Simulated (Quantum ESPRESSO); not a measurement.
# PdRh: single point with PBEsol

PdRh:

```
Pd Rh
1.0
     1.37921    0.79629    4.49525
    -1.37921    0.79629    4.49525
     0.00000   -1.59258    4.49525
Pd Rh
1 1
Direct
  0.00000 0.00000 0.00000
  0.50000 0.50000 0.50000
```

The cell comes from a database or a generator and needn't be the stable form of this composition.

```json
{
 "Program": "Quantum ESPRESSO 7.5",
 "Task": "single point",
 "Functional": "PBEsol",
 "Potentials or basis": "GBRV 1.5 PBEsol",
 "Cutoff": "612 eV",
 "Density cutoff": "4898 eV",
 "k mesh": "11 × 11 × 11",
 "Occupations": "fermi-dirac, width 0.05 eV",
 "Spin": "no spin polarisation"
}
```

```yaml
Pressure: -11.3 GPa
Band_gap_on_the_k_mesh: none (metal or under the smearing width)
```

Stress tensor (GPa, compression positive):
```
-11.58   0.00   0.00
  0.00 -11.58   0.00
  0.00   0.00 -10.62
```

Levels at points of the mesh, in eV from the Fermi level:
```csv
k point,band 13,band 14,band 15,band 16,band 17,band 18
"(0.00, 0.00, 0.00)",-2.81,-1.17,-1.17,0.27,0.27,0.77
```

It took 81 s on 2 MPI ranks on Arm Neoverse V1 (shared host), peak memory 0.34 GiB a rank.
